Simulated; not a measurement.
# Computed properties of WSb2O6 (P2_1)

All numbers come from an electronic-structure code. Non-magnetic throughout; all numbers are computed.

WSb2O6 (P2_1) from a database structure, relaxed with r2SCAN+rVV10. It is monoclinic, P2_1 (No. 4); a = 5.533 Å, b = 4.922 Å, c = 9.236 Å, β = 96.8° in the conventional setting, 13.88 Å³ an atom. Sb is surrounded by 3 O at 1.99–2.08 Å; W is surrounded by 6 O at 1.80–2.11 Å; O is surrounded by 2 W at 1.80–2.11 Å; O is surrounded by 2 W at 1.81–2.09 Å; O is surrounded by 1 W at 1.88 Å and 1 Sb at 2.08 Å; O is surrounded by 2 Sb at 1.99–2.02 Å (further sites aren't listed).

```xyz
18
Lattice="5.5329 0.0000 -0.0166 0.0000 4.9223 0.0000 -1.0656 0.0000 9.1748" Properties=species:S:1:pos:R:3 pbc="T T T"
Sb    3.2064    4.6927    1.5392
Sb    0.4522    2.6826    1.5277
Sb    1.2609    2.2315    7.6190
Sb    4.0152    0.2214    7.6305
W     3.6491    2.6591    4.6613
W     0.8182    0.1979    4.4968
O     2.0620    1.4162    4.0402
O     4.8332    1.0684    4.0121
O    -0.3659    3.5296    5.1460
O     2.4053    3.8773    5.1180
O     3.4855    1.7010    6.2743
O     3.7312    3.1645    2.8511
O     0.7362    0.7034    6.3070
O     0.9818    4.1622    2.8838
O     2.0812    3.3777    0.5569
O     4.8608    4.0410    0.5935
O     2.3861    0.9165    8.6012
O    -0.3935    1.5798    8.5647
```

Band edges at fixed r2SCAN+rVV10 geometry:
```csv
level,k mesh,gap (eV),kind,edges,least direct gap (eV)
PBE,6×6×4,1.74,indirect,Γ → B,1.76
PBE+SOC,6×6×4,1.69,indirect,Γ → Y₂–Γ (0.67),1.75
r2SCAN,6×6×4,1.93,indirect,Γ → B,1.96
HSE06,4×4×2,2.57,indirect,Γ → B,2.59
PBE0,4×4×2,3.28,indirect,Γ → B,3.31
```
PBE: smearing of 0.02 eV; the others have fixed occupations.
Wave cutoffs: 420 eV, 500 eV (r2SCAN).

The HSE06 gap is indirect, 2.57 eV (Γ to B), below the direct gap of 2.59 eV at Γ. Spin-orbit coupling changes the PBE gap by -0.05 eV, to 1.69 eV.

r2SCAN covers 23 % of the step from PBE to HSE06. For gaps to 0.1 eV, spin-orbit coupling (up to 0.05 eV here) can be left out. Direct and least gap lie within 0.04 eV at some levels, so the kind of gap isn't settled.

r2SCAN (ground state on 4×4×2): ε∞: a tensor with principal values 5.03, 5.53, 6.34. Born charges, averaged over directions: Sb +4.25, W +8.18, O -3.03 to -2.54 e. The program notes that the ground state's band table doesn't vouch for all the bands that the response reads.

Only the levels marked +SOC include spin-orbit coupling.

The meshes of the hybrids are coarse, so their gaps aren't converged to the digits shown.

Time and hardware: 8 timed runs behind this (inputs of 18 atoms) needed 4.1 s to 2.2 min of wall time each (median 37 s), on one NVIDIA H100 GPU, with 4 threads of AMD EPYC 7R13 (Zen 3). For example: PBE band structure, 4.1 s; r2SCAN single point, 4.5 s; r2SCAN+rVV10 relaxation, 30 s; HSE06 single point, 60 s; PBE0 single point, 2.2 min. The times give a sense of scale, and aren't a controlled comparison. The hosts were shared, and the program was a development build.
